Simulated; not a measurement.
LiNbO3 (R-3c), frozen normal mode

Method: DFT PBE, scalar-relativistic, plane waves, PAW. Settings: plane waves to 420 eV, k-mesh 6×6×6 (Γ-centred), Gaussian smearing 0.05 eV. No spin polarisation. Energies are free energies at this smearing, counted from the undisturbed cell; pressure is positive in compression.

Reference structure (relaxed at this level; this form isn't the usual structure):

```yaml
crystal:
  lattice:
    - [2.61156, 1.50778, 4.59827]
    - [-2.61156, 1.50778, 4.59827]
    - [0.00000, -3.01557, 4.59827]
  atoms:
    - { symbol: Li, position: [0.25000, 0.25000, 0.25000] }
    - { symbol: Li, position: [0.75000, 0.75000, 0.75000] }
    - { symbol: Nb, position: [0.00000, 0.00000, 0.00000] }
    - { symbol: Nb, position: [0.50000, 0.50000, 0.50000] }
    - { symbol: O, position: [0.13038, 0.36962, 0.75000] }
    - { symbol: O, position: [0.75000, 0.13038, 0.36962] }
    - { symbol: O, position: [0.36962, 0.75000, 0.13038] }
    - { symbol: O, position: [0.86962, 0.63038, 0.25000] }
    - { symbol: O, position: [0.25000, 0.86962, 0.63038] }
    - { symbol: O, position: [0.63038, 0.25000, 0.86962] }
```

A zone-centre mode of this cell is frozen in: each atom moves by x times its row below, so x is the largest displacement.
```
atom ux uy uz
 Li1  -0.012  -0.007   0.000
 Li2  -0.012  -0.007   0.000
 Nb3  -0.095   0.063   0.000
 Nb4   0.007  -0.114   0.000
  O5   0.684  -0.295  -0.404
  O6  -0.511  -0.295   0.808
  O7   0.086   0.739  -0.404
  O8   0.684  -0.295  -0.404
  O9  -0.511  -0.295   0.808
 O10   0.086   0.739  -0.404
```

| x (Å) | ΔE (meV/cell) |
| --- | --- |
| -0.2000 | 1550.3 |
| -0.1000 | 365.8 |
| 0.0000 | 0.0 |
| 0.0250 | 22.4 |
| 0.0500 | 90.1 |
| 0.0750 | 203.9 |
| 0.1250 | 578.0 |
| 0.1500 | 843.6 |
| 0.1750 | 1166.3 |

(1) Predict the pressure (GPa) at each point.

## Answers

(1)
| x (Å) | pressure (GPa) |
| --- | --- |
| -0.2000 | 7.9 |
| -0.1000 | 1.9 |
| 0.0000 | 0.0 |
| 0.0250 | 0.1 |
| 0.0500 | 0.5 |
| 0.0750 | 1.1 |
| 0.1250 | 3.0 |
| 0.1500 | 4.4 |
| 0.1750 | 6.0 |

Cost: 9 runs of about 3.8 core-minutes in all, on AMD EPYC 7R43 (Zen 3) (shared hosts).